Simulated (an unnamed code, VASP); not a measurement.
# Cross-check of Ba2MnMoO6 between VASP and the unnamed code, part 2 of 2

Wanted: the spread between two codes on one cell, functional and k mesh. The cell is taken from a series of runs on this material, whose earlier steps may have relaxed, scaled, displaced or heated it; both programs get it as it stands.

VASP 6.6.1 and the unnamed code.

So far: The starting structure; the unnamed code: relaxation of cell and atoms, r2SCAN with rVV10.

## Step 3: VASP: relaxation of cell and atoms, r2SCAN with rVV10

Level of this step: r2SCAN with rVV10, spin-polarised from a ferromagnetic start; plane waves and PAW (Ba_sv, Mn_pv, Mo_sv, O) (VASP).

The same cell, functional, mesh and smearing now go to VASP, with its own data sets.

Lines of VASP's logs that name or quote its potential files are left out.

INCAR

```
SYSTEM = Ba2MnMoO6
PREC = Accurate
ENCUT = 660
EDIFF = 1E-07
NELM = 200
ISMEAR = -1
SIGMA = 0.05
LREAL = .FALSE.
ALGO = Normal
METAGGA = R2SCAN
LUSE_VDW = .TRUE.
IVDW_NL = 2
BPARAM = 11.95
CPARAM = 0.0093
LASPH = .TRUE.
NBANDS = 59
ISPIN = 2
MAGMOM = -0 -0 4.12 0.08 0.04 0.04 0.04 0.04 0.04 0.04
LMAXMIX = 4
LORBIT = 11
LWAVE = .FALSE.
LCHARG = .FALSE.
ISIF = 3
IBRION = 2
NSW = 80
EDIFFG = -0.005
GGA_COMPAT = .FALSE.
NELMIN = 4
LMIXTAU = .TRUE.
KPAR = 2
```

POSCAR

```
Ba2MnMoO6
1.0
    0.0000000000      4.0840000000      4.0840000000
    4.0840000000      0.0000000000      4.0840000000
    4.0840000000      4.0840000000      0.0000000000
Ba Mn Mo O
2 1 1 6
Direct
    0.2500000000      0.2500000000      0.2500000000
    0.7500000000      0.7500000000      0.7500000000
    0.0000000000      0.0000000000      0.0000000000
    0.5000000000      0.5000000000      0.5000000000
    0.7357000490      0.2642999510      0.2642999510
    0.2642999510      0.7357000490      0.2642999510
    0.2642999510      0.7357000490      0.7357000490
    0.7357000490      0.2642999510      0.7357000490
    0.2642999510      0.2642999510      0.7357000490
    0.7357000490      0.7357000490      0.2642999510
```

KPOINTS

```
Automatic mesh
0
Gamma
6 6 6
0 0 0
```

PAW data sets: Ba_sv, Mn_pv, Mo_sv and O (PBE family, release 64).

Run with:

```sh
$ mpirun -np 2 vasp_std
```

Numbers of over 12 decimals in the logs are rounded to 6 here.

The log of the run:

```text
[banner, memory and clock lines left out]
running    2 mpi-ranks, on    1 nodes
 distrk:  each k-point on    1 cores,    2 groups
 distr:  one band on    1 cores,    1 groups

 POSCAR found type information on POSCAR BaMnMoO
 POSCAR found :  4 types and      10 ions
|                                                                             |
|               ----> ADVICE to this user running VASP <----                  |
|                                                                             |
|     You have switched on vdW-DFT.                                           |
|     This routine was written and supplied by Jiri Klimes. We recommend      |
|     that you carefully read and cite the following publications:            |
|       J. Klimes, D.R. Bowler, A. Michelides                                 |
|          J. Phys.: Cond Matt. 22 022201 (2010)                              |
|       J. Klimes, D.R. Bowler, A. Michelides                                 |
|          Phys. Rev. B. 83, 195131 (2011)                                    |
|     and references therein.                                                 |
|                                                                             |

|                                                                             |
|               ----> ADVICE to this user running VASP <----                  |
|                                                                             |
|     You enforced a specific xc type in the INCAR file but a different       |
|     [... a line on the potential file left out ...]
|     I HOPE YOU KNOW WHAT YOU ARE DOING!                                     |
|                                                                             |

 LDA part: xc-table for (None), standard interpolation
 POSCAR, INCAR and KPOINTS ok, starting setup
 FFT: planning ... GRIDC
 FFT: planning ... GRID_SOFT
 FFT: planning ... GRID
 WAVECAR not read
 entering main loop
       N       E                     dE             d eps       ncg     rms          rms(c)
Total rVV10 correction in eV:      1.7772144    84.2323168
Total rVV10 correction in eV:      1.7772144    84.2323168
DAV:   1     0.862811122674E+03    0.86281E+03   -0.51029E+04  3816   0.175E+03
DAV:   2    -0.111984982901E+03   -0.97480E+03   -0.92063E+03  4251   0.451E+02
DAV:   3    -0.193835215600E+03   -0.81850E+02   -0.80254E+02  4603   0.139E+02
DAV:   4    -0.196555403827E+03   -0.27202E+01   -0.26972E+01  5368   0.218E+01
DAV:   5    -0.196618310510E+03   -0.62907E-01   -0.62832E-01  5029   0.288E+00    0.623E+01
Total rVV10 correction in eV:      1.8618076    84.2323183
Total rVV10 correction in eV:      1.8618076    84.2323183
DAV:   6    -0.160602282182E+03    0.36016E+02   -0.71776E+01  4581   0.491E+01    0.297E+01
Total rVV10 correction in eV:      1.8778566    84.2323181
Total rVV10 correction in eV:      1.8778566    84.2323181
DAV:   7    -0.153200383338E+03    0.74019E+01   -0.14703E+01  4605   0.363E+01    0.189E+01
Total rVV10 correction in eV:      1.8964636    84.2323181
Total rVV10 correction in eV:      1.8964636    84.2323181
DAV:   8    -0.154261759426E+03   -0.10614E+01   -0.15081E+00  4424   0.578E+00    0.788E+00
Total rVV10 correction in eV:      1.9343560    84.2323181
Total rVV10 correction in eV:      1.9343560    84.2323181
DAV:   9    -0.154293995618E+03   -0.32236E-01   -0.69993E-01  4263   0.471E+00    0.277E+00
Total rVV10 correction in eV:      1.9348800    84.2323181
Total rVV10 correction in eV:      1.9348800    84.2323181
DAV:  10    -0.154401051398E+03   -0.10706E+00   -0.22498E-01  4421   0.310E+00    0.192E+00
Total rVV10 correction in eV:      1.9442701    84.2323181
Total rVV10 correction in eV:      1.9442701    84.2323181
DAV:  11    -0.154413759924E+03   -0.12709E-01   -0.24952E-02  4456   0.100E+00    0.597E-01
Total rVV10 correction in eV:      1.9460453    84.2323181
Total rVV10 correction in eV:      1.9460453    84.2323181
DAV:  12    -0.154415592714E+03   -0.18328E-02   -0.27954E-03  4872   0.353E-01    0.326E-01
Total rVV10 correction in eV:      1.9468447    84.2323181
Total rVV10 correction in eV:      1.9468447    84.2323181
DAV:  13    -0.154415705638E+03   -0.11292E-03   -0.41193E-04  4970   0.140E-01    0.163E-01
Total rVV10 correction in eV:      1.9477862    84.2323181
Total rVV10 correction in eV:      1.9477862    84.2323181
DAV:  14    -0.154415996831E+03   -0.29119E-03   -0.49299E-04  4738   0.165E-01    0.214E-02
Total rVV10 correction in eV:      1.9479111    84.2323181
Total rVV10 correction in eV:      1.9479111    84.2323181
DAV:  15    -0.154416037711E+03   -0.40879E-04   -0.73264E-05  4120   0.478E-02    0.149E-02
[...]
Total rVV10 correction in eV:      1.9481272    84.2323181
Total rVV10 correction in eV:      1.9481272    84.2323181
DAV:  19    -0.154416047048E+03   -0.50368E-06   -0.31019E-08  2147   0.118E-03    0.383E-04
Total rVV10 correction in eV:      1.9481279    84.2323181
Total rVV10 correction in eV:      1.9481279    84.2323181
DAV:  20    -0.154416046254E+03    0.79384E-06   -0.63093E-09  2053   0.465E-04    0.241E-04
Total rVV10 correction in eV:      1.9481279    84.2323181
Total rVV10 correction in eV:      1.9481279    84.2323181
DAV:  21    -0.154416046133E+03    0.12167E-06   -0.20176E-09  2036   0.272E-04    0.885E-05
Total rVV10 correction in eV:      1.9481277    84.2323181
Total rVV10 correction in eV:      1.9481277    84.2323181
DAV:  22    -0.154416046081E+03    0.51804E-07   -0.59117E-10  2041   0.125E-04
Total rVV10 correction in eV:      1.9481277    84.2323181
Total rVV10 correction in eV:      1.9481277    84.2323181
Total rVV10 correction in eV:      1.9481276    84.2323181
Total rVV10 correction in eV:      1.9481276    84.2323181
   1 F= -.15441605E+03 E0= -.15441489E+03  d E =-.154416E+03  mag=     4.9884
[...]
2 F= -.15441196E+03 E0= -.15441045E+03  d E =0.409003E-02  mag=     4.9836
[...]
3 F= -.15441827E+03 E0= -.15441699E+03  d E =-.222623E-02  mag=     4.9867
 curvature:  -0.19 expect dE=-0.167E-05 dE for cont linesearch -0.535E-06
 ZBRENT: interpolating
 opt :   0.3757  next Energy=  -154.418273 (dE=-0.223E-02)
 bond charge predicted
       N       E                     dE             d eps       ncg     rms          rms(c)
Total rVV10 correction in eV:      1.9520180    84.2323180
Total rVV10 correction in eV:      1.9520180    84.2323180
DAV:   1    -0.154418281405E+03   -0.90076E-05   -0.18183E-04  3806   0.825E-02    0.275E-02
Total rVV10 correction in eV:      1.9520861    84.2323180
Total rVV10 correction in eV:      1.9520861    84.2323180
DAV:   2    -0.154418284673E+03   -0.32677E-05   -0.92257E-06  4105   0.197E-02    0.133E-02
Total rVV10 correction in eV:      1.9521039    84.2323180
Total rVV10 correction in eV:      1.9521039    84.2323180
DAV:   3    -0.154418270611E+03    0.14063E-04   -0.11339E-06  4260   0.551E-03    0.602E-03
Total rVV10 correction in eV:      1.9521083    84.2323180
Total rVV10 correction in eV:      1.9521083    84.2323180
DAV:   4    -0.154418274590E+03   -0.39792E-05   -0.10211E-07  2366   0.176E-03    0.162E-03
Total rVV10 correction in eV:      1.9521088    84.2323180
Total rVV10 correction in eV:      1.9521088    84.2323180
DAV:   5    -0.154418276895E+03   -0.23052E-05   -0.56584E-08  2250   0.119E-03    0.560E-04
Total rVV10 correction in eV:      1.9521083    84.2323180
Total rVV10 correction in eV:      1.9521083    84.2323180
DAV:   6    -0.154418276809E+03    0.86196E-07   -0.19096E-08  1947   0.655E-04
Total rVV10 correction in eV:      1.9521083    84.2323180
Total rVV10 correction in eV:      1.9521083    84.2323180
Total rVV10 correction in eV:      1.9521082    84.2323180
Total rVV10 correction in eV:      1.9521082    84.2323180
   4 F= -.15441828E+03 E0= -.15441700E+03  d E =-.223073E-02  mag=     4.9867
 curvature:  -0.19 expect dE=-0.169E-05 dE for cont linesearch -0.140E-06
 trial: gam= 0.00846 g(F)=  0.282E-05 g(S)=  0.595E-05 ort =-0.941E-04 (trialstep = 0.875E+00)
 search vector abs. value=  0.805E-05
 reached required accuracy - stopping structural energy minimisation
```

Hardware: 2 MPI ranks of Intel Xeon Platinum 8259CL at 2.50GHz (Skylake/Cascade Lake), shared host.

Parts of OUTCAR (step 3):

```text
ion  position               nearest neighbor table
   1  0.250  0.250  0.250-   5 2.89   6 2.89   9 2.89   7 2.89   8 2.89   9 2.89   6 2.89   7 2.89
                            10 2.89   5 2.89   8 2.89  10 2.89   4 3.54   3 3.54   3 3.54   4 3.54
   2  0.750  0.750  0.750-   6 2.89   7 2.89   9 2.89   5 2.89   8 2.89   9 2.89   5 2.89   6 2.89
                            10 2.89   7 2.89   8 2.89  10 2.89   3 3.54   4 3.54   4 3.54   4 3.54
   3  0.000  0.000  0.000-   5 2.16   6 2.16   7 2.16   8 2.16   9 2.16  10 2.16   2 3.54   2 3.54
                             1 3.54   2 3.54   2 3.54   1 3.54   1 3.54   1 3.54
   4  0.500  0.500  0.500-   5 1.93   6 1.93   7 1.93   8 1.93   9 1.93  10 1.93   1 3.54   1 3.54
                             1 3.54   2 3.54   1 3.54   2 3.54   2 3.54   2 3.54
   5  0.736  0.264  0.264-   4 1.93   3 2.16   1 2.89   1 2.89   2 2.89   2 2.89
   6  0.264  0.736  0.264-   4 1.93   3 2.16   1 2.89   1 2.89   2 2.89   2 2.89
   7  0.264  0.736  0.736-   4 1.93   3 2.16   2 2.89   1 2.89   1 2.89   2 2.89
   8  0.736  0.264  0.736-   4 1.93   3 2.16   2 2.89   1 2.89   1 2.89   2 2.89
   9  0.264  0.264  0.736-   4 1.93   3 2.16   1 2.89   1 2.89   2 2.89   2 2.89
  10  0.736  0.736  0.264-   4 1.93   3 2.16   2 2.89   1 2.89   1 2.89   2 2.89

  LATTYP: Found a face centered cubic cell.
 ALAT       =     8.1680000000

 Subroutine GETGRP returns: Found 48 space group operations
 (whereof 48 operations were pure point group operations)

The static configuration has the point symmetry O_h .

 Found     16 irreducible k-points:

   k-points           NKPTS =     16   k-points in BZ     NKDIM =     16   number of bands    NBANDS=     59

   dimension x,y,z NGX =    48 NGY =   48 NGZ =   48
   dimension x,y,z NGXF=    96 NGYF=   96 NGZF=   96

   ENCUT  =  660.0 eV  48.51 Ry    6.96 a.u.  12.10 12.10 12.10*2*pi/ulx,y,z

   NELECT =      83.0000    total number of electrons

 k-points in reciprocal lattice and weights: Automatic mesh
   0.00000000  0.00000000  0.00000000       0.005
   0.16666667  0.00000000  0.00000000       0.037
   0.33333333  0.00000000  0.00000000       0.037
   0.50000000  0.00000000  0.00000000       0.019
   0.16666667  0.16666667  0.00000000       0.028
   0.33333333  0.16666667  0.00000000       0.111
   0.50000000  0.16666667  0.00000000       0.111
  -0.33333333  0.16666667  0.00000000       0.111
  -0.16666667  0.16666667  0.00000000       0.056
[...]
-0.33333333  0.33333333  0.16666667       0.111
  -0.33333333  0.50000000  0.16666667       0.056

 average (electrostatic) potential at core
       1 -38.8024       2 -38.8024       3 -73.8855       4 -84.4138       5 -73.7297
       6 -73.7297       7 -73.7297       8 -73.7297       9 -73.7297      10 -73.7297

 E-fermi :   5.4132

 spin component 1
 k-point     1 :       0.0000    0.0000    0.0000
  band No.  band energies     occupation
    ...
     40       3.0446      1.00000
     41       3.0446      1.00000
     42       3.0446      1.00000
     43       4.0081      1.00000
     44       4.0081      1.00000
     45       6.3602      0.00000
     46       6.3602      0.00000
     47       6.3602      0.00000
     48       8.4834      0.00000
     49       8.4834      0.00000
    ...

 k-point     2 :       0.1667    0.0000    0.0000
  band No.  band energies     occupation
    ...
     40       3.0491      1.00000
     41       3.0850      1.00000
     42       3.0850      1.00000
     43       4.3909      1.00000
     44       4.3909      1.00000
     45       6.2992      0.00000
     46       6.3328      0.00000
     47       6.3328      0.00000
     48       8.8492      0.00000
     49       8.8492      0.00000
    ...

 k-point     3 :       0.3333    0.0000    0.0000
  band No.  band energies     occupation
    ...
     40       3.3131      1.00000
     41       3.4089      1.00000
     42       3.4089      1.00000
     43       4.9883      0.99980
     44       4.9883      0.99980
     45       6.1596      0.00000
     46       6.2497      0.00000
     47       6.2497      0.00000
     48       9.7488      0.00000
     49       9.7488      0.00000
    ...

 k-point     4 :       0.5000    0.0000    0.0000
  band No.  band energies     occupation
    ...
     40       3.4401      1.00000
     41       3.5353      1.00000
     42       3.5353      1.00000
     43       5.2589      0.95625
     44       5.2589      0.95625
     45       6.0796      0.00000
     46       6.1948      0.00000
     47       6.1948      0.00000
     48      10.3858      0.00000
     49      10.3858      0.00000
    ...

 k-point     5 :       0.1667    0.1667    0.0000
  band No.  band energies     occupation
    ...
     40       3.0244      1.00000
     41       3.3372      1.00000
     42       3.3372      1.00000
     43       4.0091      1.00000
     44       4.6870      1.00000
     45       6.2567      0.00000
     46       6.3633      0.00000
     47       6.3633      0.00000
     48       8.9283      0.00000
     49       8.9863      0.00000
    ...

 k-point     6 :       0.3333    0.1667    0.0000
  band No.  band energies     occupation
    ...
     40       3.0790      1.00000
     41       3.5448      1.00000
     42       3.5618      1.00000
     43       4.3839      1.00000
     44       5.0382      0.99945
     45       6.1565      0.00000
     46       6.3347      0.00000
     47       6.3521      0.00000
     48       9.5627      0.00000
     49       9.7240      0.00000
    ...

  Total       -0.0202837     -0.0202837     -0.0202837      0.0000000      0.0000000      0.0000000
  in kB       -0.2376197     -0.2376197     -0.2376197      0.0000000      0.0000000      0.0000000
  external PRESSURE =      -0.2376197 kB  Pullay stress =       0.0000000 kB

  energy-cutoff  :      660.00
  volume of cell :      136.77
      direct lattice vectors                 reciprocal lattice vectors
     0.000000000  4.089294419  4.089294419    -0.122270482  0.122270482  0.122270482
     4.089294419 -0.000000000  4.089294419     0.122270482 -0.122270482  0.122270482
     4.089294419  4.089294419  0.000000000     0.122270482  0.122270482 -0.122270482

 POSITION                                       TOTAL-FORCE (eV/Angst)
 -----------------------------------------------------------------------------------
      2.04465      2.04465      2.04465        -0.000000     -0.000000     -0.000000
      6.13394      6.13394      6.13394        -0.000000     -0.000000     -0.000000
      8.17859      4.08929      4.08929         0.000000     -0.000000      0.000000
      4.08929      4.08929      4.08929         0.000000     -0.000000      0.000000
      2.15926      4.08929      4.08929        -0.003122     -0.000000      0.000000
      4.08929      2.15926      4.08929         0.000000     -0.003122      0.000000
      6.01933      4.08929      4.08929         0.003122     -0.000000      0.000000
      4.08929      6.01933      4.08929         0.000000      0.003122      0.000000
      4.08929      4.08929      2.15926         0.000000     -0.000000     -0.003122
      4.08929      4.08929      6.01933         0.000000     -0.000000      0.003122
 -----------------------------------------------------------------------------------
    total drift:                                0.000000      0.000000      0.000000

  FREE ENERGIE OF THE ION-ELECTRON SYSTEM (eV)
  ---------------------------------------------------
  free  energy   TOTEN  =      -154.4182768087 eV

  energy  without entropy=     -154.4157160014  energy(sigma->0) =     -154.41699641

 reached required accuracy - stopping structural energy minimisation

 total charge
# of ion       s       p       d       tot
------------------------------------------
    1        2.011   5.648   0.261   7.919
    2        2.011   5.648   0.261   7.919
    3        0.207   6.184   4.934  11.325
    4        2.389   6.390   3.470  12.248
    5        1.566   3.486   0.000   5.052
    6        1.566   3.486   0.000   5.052
    7        1.566   3.486   0.000   5.052
    8        1.566   3.486   0.000   5.052
    9        1.566   3.486   0.000   5.052
   10        1.566   3.486   0.000   5.052
--------------------------------------------------
tot         16.015  44.784   8.925  69.724

 magnetization (x)
# of ion       s       p       d       tot
------------------------------------------
    1       -0.000  -0.001  -0.001  -0.003
    2       -0.000  -0.001  -0.001  -0.003
    3        0.018   0.022   4.407   4.447
    4        0.008   0.007   0.117   0.132
    5        0.006   0.029   0.000   0.035
    6        0.006   0.029   0.000   0.035
    7        0.006   0.029   0.000   0.035
    8        0.006   0.029   0.000   0.035
    9        0.006   0.029   0.000   0.035
   10        0.006   0.029   0.000   0.035
--------------------------------------------------
tot          0.062   0.200   4.521   4.783

[... 6 further parts left out ...]
```

## Step 4: Differences

Known differences besides the potentials themselves: VASP starts from the moments at which the unnamed code ended; VASP keeps PBE cores, the unnamed code makes them for the functional; the data sets hold 85 valence electrons in the unnamed code (on its PAW soft_1 files) and 83 in VASP; the cutoff is 500 eV in the unnamed code and 660 eV in VASP; the unnamed code adds a Pulay correction to the stress that steers its cell, VASP none; site moments are counted in spheres of each program's own size. Total energies have different zeros and are not compared.

The two programs side by side:

```
                                         quantity  unnamed   VASP  difference
                                      volume (Å³)  135.39  136.77     -1.01 %
edge a after relaxation, in the typed setting (Å)   5.764   5.783     -0.34 %
                                total moment (μB)    4.98    4.99       -0.01
                               moment on Mn3 (μB)    4.12    4.45       -0.33
                               moment on Mo4 (μB)    0.08    0.13       -0.06
```

## Step 5: What came out

```
difference in volume (relaxation of cell and atoms, r2SCAN with rVV10) : -1.0 %
```

In words: The difference in volume is -1.0 % (relaxation of cell and atoms, r2SCAN with rVV10), within the 1.2 % picked in this series as the mark of a large difference, as far as the stopping tolerances let one tell. The data sets hold unlike numbers of valence electrons (85 in the unnamed code and 83 in VASP), so part of the differences may come from the potentials. How closely two codes agree says nothing of how well the functional describes the real material.

[Lines on the potential files, build, host, timing and source positions are cut from VASP's logs without a mark.]

[Logs are printed without paths, hosts, clocks, repeated set-up lines and the standing remarks that a program may print on its own settings, such as how far it seeks lower states.]

[Hosts, paths, dates, database ids (printed as entryN), source tags and the programs' standing remarks are cut or masked in the printed files.]

[VASP runs that did not converge can be left out without a line of their own.]
